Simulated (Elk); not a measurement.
## CdSe: smallest direct gap on path against volume per atom

All results are calculated (Elk 11.2.3 patched). All-electron APW+lo DFT of a crystal at fixed atoms; Kohn-Sham levels at symmetry points; band -1 is the highest filled and +1 the lowest empty one at that point, spin up along a +z start moment, with the sphere and l that carry most of the state.

Cell of the first row (space group F-43m, No. 216):
```
cell vectors (Å)
   0.0000     3.0076     3.0076
   3.0076     0.0000     3.0076
   3.0076     3.0076     0.0000
atoms (fractions of the cell vectors)
Cd  0.00000  0.00000  0.00000
Se  0.25000  0.25000  0.25000
```

Settings of every row: method all-electron APW+lo; functional PBE; relativity scalar; k mesh 7x7x7; filling fermi-dirac; smearing width 0.0136 eV; radius times cutoff 8; density cutoff 16 1/bohr; wave l max 10; potential l max 7; inner l max 3; radial mesh scale 2; empty states per atom 8; radial step 4; loop limit 120; point nuclei yes; added local orbitals none.

Atom:
| element | start moment (sign of the seed field) | sphere radius (Å) |
| --- | --- | --- |
| Cd | 0 | 1.27 |
| Se | 0 | 1.1748 |

Limits: semilocal functionals tend to give too small a gap; no spin-orbit coupling, which shifts gaps with heavier elements (CdSe).

| row | volume per atom (Å³) | smallest direct gap on path (eV) | band gap (eV) |
| --- | --- | --- | --- |
| 1 | 27.206 | 0.669 | 0.669 |
| 2 | 27.784 | 0.626 | 0.626 |
| 3 | 28.363 | 0.584 | 0.584 |
| 4 | 28.653 | 0.563 | 0.563 |
| 5 | 28.942 | 0.542 | 0.542 |
| 6 | 29.232 | 0.522 | 0.522 |
| 7 | 29.521 | 0.501 | 0.501 |
| 8 | 30.1 | ? | ? |
| 9 | 30.679 | 0.421 | 0.421 |

Question: what smallest direct gap on path should row 8 give?

Worked fit of smallest direct gap on path. Take t = volume per atom − 29, in Å³. The shown rows have t = -1.794, -1.216, -0.637, -0.347, -0.058, 0.232, 0.521, 1.679. Least squares give smallest direct gap on path = 0.5381 − 0.07129 × t + 0.00091 × t² eV; a straight line predicts inner rows, each left out in turn, worse (root mean square 0.00086 against 0.00028 eV). All shown rows lie on it to the printed digit. The withheld row has t = 1.1, so the fit gives 0.5381 − 0.07129 × (1.1) + 0.00091 × (1.1)² = 0.461 eV.

The calculation gave 0.461 eV. The fit meets it to the printed digit.

The other values of row 8: band gap 0.461 eV.

Timing: 9 timed runs behind this (inputs of 2 atoms) took 41 to 84 s of wall time each (median 71 s), on one thread of Arm Neoverse N1 or Arm Neoverse V2. Launch command: `OMP_NUM_THREADS=1 elk`. The hosts were shared with other jobs.
